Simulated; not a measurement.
The system is Pa.

```
Pa
1.0
    -1.96250    1.96250    1.61900
     1.96250   -1.96250    1.61900
     1.96250    1.96250   -1.61900
Pa
1
Direct
  0.00000 0.00000 0.00000
```

```yaml
Program: an electronic-structure code
Task: single point
Functional: PBEsol
Potentials_or_basis: built-in PAW
Cutoff: "420 eV (not typed: the program's choice for these potentials)"
k_mesh: 11 × 11 × 11
Occupations: fermi-dirac, width 0.05 eV
Spin: no spin polarisation
```

On this cell: pressure -6.1 GPa; band gap on the k mesh none (metal or under the smearing width).

The same run follows on a disturbed copy (cell strained at random at fixed volume):

```xyz
1
Lattice="-1.9488 1.8970 1.5739 1.9781 -1.9804 1.7104 1.9455 1.9771 -1.6749" Properties=species:S:1:pos:R:3 pbc="T T T"
Pa   -0.0725   -0.0498   -0.0540
```

**Question.** What does the disturbed cell give?

**Answer.** The energy (extrapolated to zero smearing) moves by +23.9 meV/atom; pressure -5.8 GPa; band gap on the k mesh none (metal or under the smearing width).

Stress tensor (GPa, compression positive):
```
-3.35 -0.13 -1.30
-0.13 -4.35  3.12
-1.30  3.12 -9.80
```

Caveats: spin-orbit coupling is left out, which moves the levels of the heavy elements; the PAW data sets come from PBE, with cores solved anew for the run's functional, which leaves a small shift of forces and pressure.

Timing: of two timed runs behind this (PBEsol single point), the shorter took 1.6 s of wall time and the longer 7.7 s, on 2 threads of Arm Neoverse V1. Launch command: `dft run input.yaml --threads 2 --pin off --max-ram 5632MiB --backend cpu --events-out ev --progress --plain --runs-dir out`. The hosts were shared, and the program was a development build.
